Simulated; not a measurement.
# ThAs: what the functional changes

Aim: hold the geometry of ThAs and change the functional (LDA, PBEsol, r²SCAN), with LAPW and PAW, to see how pressure and electronic structure move. Some runs scale the volume too.

Computed with an electronic-structure code (DFT, scalar-relativistic, functionals as named in each step, unless a step's input says otherwise).

## Step 1: The starting structure

Symmetry: Fm-3m, No. 225, cubic system. The conventional cell has a = 5.972 Å, b = 5.972 Å, c = 5.972 Å, α = 90.00°, β = 90.00°, γ = 90.00°. Th (site symmetry m-3m) is surrounded by 6 As at 2.99 Å. Around As (site symmetry m-3m) lie 6 Th at 2.99 Å.

Coordinates:

```cif
data_structure
_symmetry_space_group_name_H-M 'P 1'
_symmetry_Int_Tables_number 1
_cell_length_a 4.2228
_cell_length_b 4.2228
_cell_length_c 4.2228
_cell_angle_alpha 60.000
_cell_angle_beta 60.000
_cell_angle_gamma 60.000
_cell_volume 53.25
loop_
_atom_site_label
_atom_site_type_symbol
_atom_site_fract_x
_atom_site_fract_y
_atom_site_fract_z
_atom_site_occupancy
Th1 Th 0.00000 0.00000 0.00000 1
As1 As 0.50000 0.50000 0.50000 1
```

Atoms are numbered in the order of the input: Th1, As2.

## Step 2: LDA, LAPW

Contents of input.yaml:

```yaml
crystal:
  lattice:
    - [0.0, 2.986, 2.986]
    - [2.986, 0.0, 2.986]
    - [2.986, 2.986, 0.0]
  atoms:
    - { symbol: Th, position: [0.0, 0.0, 0.0] }
    - { symbol: As, position: [0.5, 0.5, 0.5] }
kpoints:
  mp_grid: { grid: [10, 10, 10] }
  band_path:
    path:
      - [0.0, 0.0, 0.0]
      - [0.5, 0.0, 0.5]
      - [0.625, 0.25, 0.625]
      - [0.375, 0.375, 0.75]
      - [0.0, 0.0, 0.0]
      - [0.5, 0.5, 0.5]
      - [0.5, 0.25, 0.75]
      - [0.5, 0.0, 0.5]
    npoints: 5
scf:
  occupations: { method: fermi_dirac, width: 0.08 }
hamiltonian:
  xc: lda
  pseudopotentials: { kind: all_electron, lapw: { basis_error: 0.00025 } }
output:
  forces: true
  stress: true
  eigenvalues: true
```

Standard output, cut to the lines that bear on the results:

```text
LAPW: plane waves up to 7.671 Å⁻¹, error target 2.5e-4 eV per atom; small_component_spin mean_spin; As in spheres of 1.467 Å, 23 of its electrons in bands, Dirac shells []; Th in spheres of 1.519 Å, 44 of its electrons in bands, Dirac shells []
[...]
Pseudopotentials: kind: all_electron
Pseudopotential: Th, LAPW, valence charge 44, Koelling and Harmon's equation, gaussian nucleus
Pseudopotential: As, LAPW, valence charge 23, Koelling and Harmon's equation, gaussian nucleus
Functional definition: SPW92
[...]
Crystal: 2 atoms, lattice volume = 53.248 Å³
Basis set: ecut = 224.16941553735546 eV, 411 PW (Γ), exchange–correlation at level 2
Bands: 41, of which v1, the nominal top of the filled ones, is band 34 counted from 1 (33 counted from 0)
Symmetry: 48 space group operations
Space group: Fm-3m (ITA 225), of the structure as read, at distance tolerance 3.8e-5 Å
k-points: 47 of 1000
[...]
SCF iter   1: F=—  HF=-780386.311531 eV  |F-HF|=—  |Δ(HF+E_count)|=         —  Δρ=2.31e-2  dr2=5.85e-1  ethr=8.73e-4  ⟨swp⟩=2.0  Hψ=11734  notcnv=0
[...]
the basis was enlarged: its passes take 207.9 KiB over the memory plan, 1 of 1 planned eigensolver slots
[...]
SCF iter  10: F=-780386.121888 eV  HF=-780386.121888 eV  |F-HF|=5.33e-8  |Δ(HF+E_count)|=   4.19e-9  Δρ=7.75e-6  dr2=7.42e-8  ethr=3.20e-10  ⟨swp⟩=2.0  Hψ=5841  notcnv=0
[...]
NSCF: frozen V_eff on 36 k-points
SCF converged after 10 iterations
Free energy (F): -780386.121888 eV
[...]
E sigma→0 (E₀):  -780386.107762 eV
Entropy (-TS):   -0.028252 eV (-14.126 meV/atom)
Fermi energy:    17.173475 eV
[...]
--- Forces (eV/Å), atoms counted from 1 ---
  atom   1  Th     0.00000000    -0.00000000     0.00000000
  atom   2  As    -0.00000000     0.00000000     0.00000000
[...]
--- Stress (GPa, compression-positive) ---
       -3.127626       0.000000      -0.000000
        0.000000      -3.127626       0.000000
       -0.000000       0.000000      -3.127626
  P = ⅓ Tr σ = -3.1276 GPa (-31.276 kbar)
--- Band table (eV; the first three rows and the last of 47) ---
[...]
```

It took 22 s on 1 thread, shared host.

Result: pressure -3.13 GPa; no gap.

## Step 3: LDA, PAW

Changes to input.yaml since step 2:

```diff
@@ -25,3 +25,3 @@
   xc: lda
-  pseudopotentials: { kind: all_electron, lapw: { basis_error: 0.00025 } }
+  pseudopotentials: { kind: paw }
 output:
@@ -30 +30,2 @@
   eigenvalues: true
+  efg: { contact_densities: true }
```

Standard output, cut to the lines that bear on the results:

```text
Th: output.efg is read without spin–orbit coupling, which moves field gradients at and beside such atoms by some per cent and up to a factor of two; PAW files take it under magnetization.noncollinear and magnetization.spin_orbit
[...]
Pseudopotentials: kind: paw
Pseudopotential: Th, paw, valence charge 12, recommended cutoff 420 eV (normal)
Pseudopotential: As, paw, valence charge 15, recommended cutoff 420 eV (normal)
[... 1 set-up line as earlier in the session ...]
[...]
Crystal: 2 atoms, lattice volume = 53.248 Å³
Basis set: ecut = 420 eV, 1037 PW (Γ)
Bands: 18, of which v1, the nominal top of the filled ones, is band 14 counted from 1 (13 counted from 0)
[... 2 set-up lines as earlier in the session ...]
k-points: 47 of 1000
[...]
  atom   1  Th     0.00000000    -0.00000000    -0.00000000
  atom   2  As     0.00000000    -0.00000000     0.00000000
[...]
--- Stress (GPa, compression-positive) ---
       -3.178551       0.000000       0.000000
        0.000000      -3.178551       0.000000
       -0.000000      -0.000000      -3.178551
  P = ⅓ Tr σ = -3.1786 GPa (-31.786 kbar)
--- PAW observables at the nuclei: V_zz in 10²¹ V/m², potentials from the cell's mean, atoms counted from 1 ---
  atom   1  Th V_zz =    +0.000000   η = 0.0000   by run symmetry: forbidden
            electrostatic potential = -20418.742948 V   contact ρ = 30952359.030101 e/Å³
  atom   2  As V_zz =    -0.000000   η = 0.0000   by run symmetry: forbidden
            electrostatic potential = -4522.603658 V   contact ρ = 234345.078582 e/Å³
--- Band table (eV; the first three rows and the last of 47) ---
  k-point 0: bands = ["-26.2953", "-21.6220", "-21.6220", "-21.6021", "-21.6021", "-21.6021", "-3.9298", "-3.9298", "-3.9298", "1.9700", "12.0753", "12.0753", "12.0753", "13.7784", "13.7784", "13.7784", "14.6966", "14.9624"]
[...]
```

It took 5 s on 1 thread, shared host.

Read from it: pressure -3.18 GPa; no gap.

## Step 4: PBEsol, LAPW

Changes to input.yaml since step 3:

```diff
@@ -24,4 +24,4 @@
 hamiltonian:
-  xc: lda
-  pseudopotentials: { kind: paw }
+  xc: pbesol
+  pseudopotentials: { kind: all_electron, lapw: { basis_error: 0.00025 } }
 output:
@@ -30,2 +30 @@
   eigenvalues: true
-  efg: { contact_densities: true }
```

Standard output, cut to the lines that bear on the results:

```text
LAPW: plane waves up to 7.671 Å⁻¹, error target 2.5e-4 eV per atom; small_component_spin mean_spin; As in spheres of 1.466 Å, 23 of its electrons in bands, Dirac shells []; Th in spheres of 1.520 Å, 44 of its electrons in bands, Dirac shells []
[...]
[... 3 set-up lines as earlier in the session ...]
Functional definition: PBEsol
[...]
Crystal: 2 atoms, lattice volume = 53.248 Å³
Basis set: ecut = 224.20957188427906 eV, 411 PW (Γ), exchange–correlation at level 2
Bands: 41, of which v1, the nominal top of the filled ones, is band 34 counted from 1 (33 counted from 0)
[... 2 set-up lines as earlier in the session ...]
k-points: 47 of 1000
[...]
the basis was enlarged: its passes take 318.9 KiB over the memory plan, 1 of 1 planned eigensolver slots
[...]
SCF iter  10: F=-780608.903875 eV  HF=-780608.903875 eV  |F-HF|=5.03e-8  |Δ(HF+E_count)|=   6.87e-9  Δρ=7.76e-6  dr2=7.54e-8  ethr=3.84e-10  ⟨swp⟩=2.0  Hψ=5841  notcnv=0
[...]
NSCF: frozen V_eff on 36 k-points
SCF converged after 10 iterations
Free energy (F): -780608.903875 eV
[...]
E sigma→0 (E₀):  -780608.889905 eV
Entropy (-TS):   -0.027941 eV (-13.970 meV/atom)
Fermi energy:    17.300258 eV
[...]
--- Forces (eV/Å), atoms counted from 1 ---
  atom   1  Th     0.00000000    -0.00000000    -0.00000000
  atom   2  As    -0.00000000     0.00000000    -0.00000000
[...]
--- Stress (GPa, compression-positive) ---
       -1.369247       0.000000      -0.000000
        0.000000      -1.369247       0.000000
       -0.000000       0.000000      -1.369247
  P = ⅓ Tr σ = -1.3692 GPa (-13.692 kbar)
--- Band table (eV; the first three rows and the last of 47) ---
[...]
```

Wall time 20 s (1 thread, shared host).

Result: pressure -1.37 GPa; no gap.

## Step 5: PBEsol, PAW

Changes to input.yaml since step 4:

```diff
@@ -25,3 +25,3 @@
   xc: pbesol
-  pseudopotentials: { kind: all_electron, lapw: { basis_error: 0.00025 } }
+  pseudopotentials: { kind: paw }
 output:
@@ -30 +30,2 @@
   eigenvalues: true
+  efg: { contact_densities: true }
```

Standard output, cut to the lines that bear on the results:

```text
Th: output.efg is read without spin–orbit coupling, which moves field gradients at and beside such atoms by some per cent and up to a factor of two; PAW files take it under magnetization.noncollinear and magnetization.spin_orbit
[...]
[... 4 set-up lines as earlier in the session ...]
[...]
Crystal: 2 atoms, lattice volume = 53.248 Å³
Basis set: ecut = 420 eV, 1037 PW (Γ), exchange–correlation on 60×60×60 points (8 copies of the dense FFT grid, shifted against one another)
Bands: 18, of which v1, the nominal top of the filled ones, is band 14 counted from 1 (13 counted from 0)
[... 2 set-up lines as earlier in the session ...]
k-points: 47 of 1000
[...]
  atom   1  Th    -0.00000000     0.00000000     0.00000000
  atom   2  As     0.00000000    -0.00000000    -0.00000000
[...]
--- Stress (GPa, compression-positive) ---
       -1.418928       0.000000       0.000000
       -0.000000      -1.418928       0.000000
        0.000000       0.000000      -1.418928
  P = ⅓ Tr σ = -1.4189 GPa (-14.189 kbar)
--- PAW observables at the nuclei: V_zz in 10²¹ V/m², potentials from the cell's mean, atoms counted from 1 ---
  atom   1  Th V_zz =    -0.000000   η = 0.0000   by run symmetry: forbidden
            electrostatic potential = -20418.494662 V   contact ρ = 31035245.133270 e/Å³
  atom   2  As V_zz =    -0.000000   η = 0.0000   by run symmetry: forbidden
            electrostatic potential = -4522.457070 V   contact ρ = 235047.346929 e/Å³
--- Band table (eV; the first three rows and the last of 47) ---
  k-point 0: bands = ["-26.0546", "-21.3992", "-21.3992", "-21.3796", "-21.3796", "-21.3796", "-3.7621", "-3.7621", "-3.7621", "2.1367", "12.2140", "12.2140", "12.2140", "13.9019", "13.9019", "13.9019", "14.8488", "15.0780"]
[...]
```

Run time: 5 s. Hardware: 1 thread, shared host.

Result: pressure -1.42 GPa; no gap.

## Step 6: PBEsol, LAPW, volume × 1.04

Contents of input.yaml:

```yaml
crystal:
  lattice:
    - [0.0, 3.0252939798, 3.0252939798]
    - [3.0252939798, 0.0, 3.0252939798]
    - [3.0252939798, 3.0252939798, 0.0]
  atoms:
    - { symbol: Th, position: [0.0, 0.0, 0.0] }
    - { symbol: As, position: [0.5, 0.5, 0.5] }
kpoints:
  mp_grid: { grid: [10, 10, 10] }
scf:
  occupations: { method: fermi_dirac, width: 0.08 }
hamiltonian:
  xc: pbesol
  pseudopotentials: { kind: all_electron, lapw: { basis_error: 0.00025 } }
output:
  forces: true
  stress: true
  eigenvalues: true
```

Standard output, cut to the lines that bear on the results:

```text
LAPW: plane waves up to 7.534 Å⁻¹, error target 2.5e-4 eV per atom; small_component_spin mean_spin; As in spheres of 1.486 Å, 23 of its electrons in bands, Dirac shells []; Th in spheres of 1.540 Å, 30 of its electrons in bands, Dirac shells []
[...]
[... 1 set-up line as earlier in the session ...]
Pseudopotential: Th, LAPW, valence charge 30, Koelling and Harmon's equation, gaussian nucleus
[... 2 set-up lines as earlier in the session ...]
[...]
Crystal: 2 atoms, lattice volume = 55.377 Å³
Basis set: ecut = 216.2744900953479 eV, 411 PW (Γ), exchange–correlation at level 2
Bands: 32, of which v1, the nominal top of the filled ones, is band 27 counted from 1 (26 counted from 0)
[... 2 set-up lines as earlier in the session ...]
k-points: 47 of 1000
[...]
SCF iter   1: F=—  HF=-780609.011010 eV  |F-HF|=—  |Δ(HF+E_count)|=         —  Δρ=2.14e-2  dr2=5.43e-1  ethr=1.02e-3  ⟨swp⟩=2.1  Hψ=9687  notcnv=0
[...]
the basis was enlarged: its passes take 179.0 KiB over the memory plan, 1 of 1 planned eigensolver slots
[...]
SCF iter  10: F=-780608.860267 eV  HF=-780608.860267 eV  |F-HF|=4.97e-8  |Δ(HF+E_count)|=   6.40e-9  Δρ=6.98e-6  dr2=6.44e-8  ethr=4.30e-10  ⟨swp⟩=2.0  Hψ=4667  notcnv=0
[...]
SCF converged after 10 iterations
Free energy (F): -780608.860267 eV
[...]
E sigma→0 (E₀):  -780608.845629 eV
Entropy (-TS):   -0.029275 eV (-14.638 meV/atom)
Fermi energy:    16.582165 eV
[...]
--- Forces (eV/Å), atoms counted from 1 ---
  atom   1  Th     0.00000000    -0.00000000    -0.00000000
  atom   2  As    -0.00000000     0.00000000    -0.00000000
[...]
--- Stress (GPa, compression-positive) ---
       -5.054797       0.000000       0.000000
        0.000000      -5.054797      -0.000000
        0.000000      -0.000000      -5.054797
  P = ⅓ Tr σ = -5.0548 GPa (-50.548 kbar)
--- Band table (eV; the first three rows and the last of 47) ---
[...]
```

Run time: 14 s. Hardware: 1 thread, shared host.

This run gives: pressure -5.05 GPa; no gap.

## Step 7: PBEsol, PAW, volume × 1.04

Changes to input.yaml since step 6:

```diff
@@ -14,3 +14,3 @@
   xc: pbesol
-  pseudopotentials: { kind: all_electron, lapw: { basis_error: 0.00025 } }
+  pseudopotentials: { kind: paw }
 output:
@@ -19 +19,2 @@
   eigenvalues: true
+  efg: { contact_densities: true }
```

Standard output, cut to the lines that bear on the results:

```text
Th: output.efg is read without spin–orbit coupling, which moves field gradients at and beside such atoms by some per cent and up to a factor of two; PAW files take it under magnetization.noncollinear and magnetization.spin_orbit
[...]
[... 4 set-up lines as earlier in the session ...]
[...]
Crystal: 2 atoms, lattice volume = 55.377 Å³
Basis set: ecut = 420 eV, 1067 PW (Γ), exchange–correlation on 60×60×60 points (8 copies of the dense FFT grid, shifted against one another)
Bands: 18, of which v1, the nominal top of the filled ones, is band 14 counted from 1 (13 counted from 0)
[... 2 set-up lines as earlier in the session ...]
k-points: 47 of 1000
[...]
  atom   1  Th    -0.00000000    -0.00000000     0.00000000
  atom   2  As     0.00000000    -0.00000000     0.00000000
[...]
--- Stress (GPa, compression-positive) ---
       -5.098531       0.000000       0.000000
        0.000000      -5.098531       0.000000
        0.000000      -0.000000      -5.098531
  P = ⅓ Tr σ = -5.0985 GPa (-50.985 kbar)
--- PAW observables at the nuclei: V_zz in 10²¹ V/m², potentials from the cell's mean, atoms counted from 1 ---
  atom   1  Th V_zz =    +0.000000   η = 0.0000   by run symmetry: forbidden
            electrostatic potential = -20417.541342 V   contact ρ = 31035237.985063 e/Å³
  atom   2  As V_zz =    -0.000000   η = 0.0000   by run symmetry: forbidden
            electrostatic potential = -4521.678149 V   contact ρ = 235047.510195 e/Å³
--- Band table (eV; the first three rows and the last of 47) ---
  k-point 0: bands = ["-26.7939", "-22.0103", "-22.0103", "-21.9926", "-21.9926", "-21.9926", "-4.4892", "-4.4892", "-4.4892", "1.6585", "11.6379", "11.6379", "11.6379", "13.3231", "13.3231", "13.3231", "14.2100", "14.4268"]
[...]
```

It took 4.2 s on 1 thread, shared host.

In short: pressure -5.10 GPa; no gap.

## Step 8: r²SCAN, LAPW

Contents of input.yaml:

```yaml
crystal:
  lattice:
    - [0.0, 2.986, 2.986]
    - [2.986, 0.0, 2.986]
    - [2.986, 2.986, 0.0]
  atoms:
    - { symbol: Th, position: [0.0, 0.0, 0.0] }
    - { symbol: As, position: [0.5, 0.5, 0.5] }
kpoints:
  mp_grid: { grid: [10, 10, 10] }
  band_path:
    path:
      - [0.0, 0.0, 0.0]
      - [0.5, 0.0, 0.5]
      - [0.625, 0.25, 0.625]
      - [0.375, 0.375, 0.75]
      - [0.0, 0.0, 0.0]
      - [0.5, 0.5, 0.5]
      - [0.5, 0.25, 0.75]
      - [0.5, 0.0, 0.5]
    npoints: 5
scf:
  occupations: { method: fermi_dirac, width: 0.08 }
hamiltonian:
  xc: r2scan
  pseudopotentials: { kind: all_electron, lapw: { basis_error: 0.00025 } }
output:
  forces: true
  stress: true
  eigenvalues: true
```

Standard output, cut to the lines that bear on the results:

```text
LAPW: plane waves up to 7.671 Å⁻¹, error target 2.5e-4 eV per atom; small_component_spin mean_spin; As in spheres of 1.466 Å, 23 of its electrons in bands, Dirac shells []; Th in spheres of 1.520 Å, 44 of its electrons in bands, Dirac shells []
[...]
[... 3 set-up lines as earlier in the session ...]
Functional definition: r2SCAN
[...]
Crystal: 2 atoms, lattice volume = 53.248 Å³
Basis set: ecut = 224.18761865119959 eV, 411 PW (Γ), exchange–correlation at level 3
Bands: 41, of which v1, the nominal top of the filled ones, is band 34 counted from 1 (33 counted from 0)
[... 2 set-up lines as earlier in the session ...]
k-points: 47 of 1000
[...]
the basis was enlarged: its passes take 4.5 MiB over the memory plan, 1 of 1 planned eigensolver slots
[...]
SCF iter   4: F=-780927.921425 eV  HF=-780927.921425 eV  |F-HF|=2.33e-10  |Δ(HF+E_count)|=   3.14e-9  Δρ=4.57e-7  dr2=1.02e-10  dr2_τ=3.21e-9  ethr=8.83e-12 (applied; sched 1.00e-12)  ⟨swp⟩=3.0  Hψ=5920  notcnv=0
[...]
the run goes on from the SCF that solved its state again
NSCF: frozen V_eff on 36 k-points
SCF converged after 15 iterations
Free energy (F): -780927.921425 eV
[...]
E sigma→0 (E₀):  -780927.908154 eV
Entropy (-TS):   -0.026541 eV (-13.271 meV/atom)
Fermi energy:    17.661027 eV
[...]
--- Forces (eV/Å), atoms counted from 1 ---
  atom   1  Th     0.00000000    -0.00000000    -0.00000000
  atom   2  As     0.00000000     0.00000000     0.00000000
[...]
--- Stress (GPa, compression-positive) ---
        2.261781       0.000000      -0.000000
        0.000000       2.261781      -0.000000
       -0.000000      -0.000000       2.261781
  P = ⅓ Tr σ = 2.2618 GPa (22.618 kbar)
--- Band table (eV; the first three rows and the last of 47) ---
[...]
```

It took 50 s on 1 thread, shared host.

In short: pressure 2.26 GPa; no gap.

## Step 9: r²SCAN, PAW

Changes to input.yaml since step 8:

```diff
@@ -25,3 +25,3 @@
   xc: r2scan
-  pseudopotentials: { kind: all_electron, lapw: { basis_error: 0.00025 } }
+  pseudopotentials: { kind: paw }
 output:
@@ -30 +30,2 @@
   eigenvalues: true
+  efg: { contact_densities: true }
```

Standard output, cut to the lines that bear on the results:

```text
Th: output.efg is read without spin–orbit coupling, which moves field gradients at and beside such atoms by some per cent and up to a factor of two; PAW files take it under magnetization.noncollinear and magnetization.spin_orbit
[...]
[... 1 set-up line as earlier in the session ...]
Pseudopotential: Th, paw, valence charge 12, recommended cutoff 500 eV (meta_gga)
Pseudopotential: As, paw, valence charge 15, recommended cutoff 500 eV (meta_gga)
[... 1 set-up line as earlier in the session ...]
[...]
Crystal: 2 atoms, lattice volume = 53.248 Å³
Basis set: ecut = 500 eV, 1363 PW (Γ), exchange–correlation on 128×128×128 points (64 copies of the dense FFT grid, shifted against one another)
Bands: 18, of which v1, the nominal top of the filled ones, is band 14 counted from 1 (13 counted from 0)
[... 2 set-up lines as earlier in the session ...]
[...]
  atom   1  Th    -0.00000000     0.00000000     0.00000000
  atom   2  As     0.00000000    -0.00000000    -0.00000000
[...]
--- Stress (GPa, compression-positive) ---
        2.230292      -0.000000       0.000000
       -0.000000       2.230292      -0.000000
       -0.000000       0.000000       2.230292
  P = ⅓ Tr σ = 2.2303 GPa (22.303 kbar)
--- PAW observables at the nuclei: V_zz in 10²¹ V/m², potentials from the cell's mean, atoms counted from 1 ---
  atom   1  Th V_zz =    -0.000000   η = 0.0000   by run symmetry: forbidden
            electrostatic potential = -20417.723909 V   contact ρ = 31061840.254383 e/Å³
  atom   2  As V_zz =    -0.000000   η = 0.0000   by run symmetry: forbidden
            electrostatic potential = -4523.381303 V   contact ρ = 235285.079542 e/Å³
--- Band table (eV; the first three rows and the last of 47) ---
  k-point 0: bands = ["-26.9881", "-21.8953", "-21.8953", "-21.8758", "-21.8758", "-21.8758", "-4.3406", "-4.3406", "-4.3406", "1.7906", "12.2312", "12.2312", "12.2312", "14.2856", "14.2856", "14.2856", "15.3119", "15.4014"]
[...]
```

Run time: 9.4 s. Hardware: 1 thread, shared host.

In short: pressure 2.23 GPa; no gap.

## Step 10: Comparison

```
                        run  pressure (GPa)  SCF cycles, all passes
                  LDA, LAPW           -3.13                      10
                   LDA, PAW           -3.18                       7
               PBEsol, LAPW           -1.37                      10
                PBEsol, PAW           -1.42                       6
PBEsol, LAPW, volume × 1.04           -5.05                      10
 PBEsol, PAW, volume × 1.04           -5.10                       6
               r²SCAN, LAPW            2.26                      15
                r²SCAN, PAW            2.23                       8
```

## Step 11: Summary of results

| quantity | value |
| --- | --- |
| pressure, LDA (LAPW) | -3.13 GPa |
| pressure, PBEsol (LAPW) | -1.37 GPa |
| pressure, r²SCAN (LAPW) | 2.26 GPa |
| pressure, PBEsol, LAPW, volume × 1.04 | -5.05 GPa |

**Reading.** At the same cell the pressure rises in the order LDA (-3.1 GPa) < PBEsol (-1.4 GPa) < r²SCAN (2.3 GPa) (LAPW): the lower it is, the smaller the cell that the functional wants. A straight line through the two PBEsol volumes puts zero pressure near 26.23 Å³/atom. Over the pairs set side by side here (LDA, PBEsol, PBEsol, r²SCAN), PAW stays within 0.05 GPa of LAPW. Spin-orbit coupling is left out, though the cell holds Th; in elements this heavy it can shift bands and gaps by tenths of an eV.
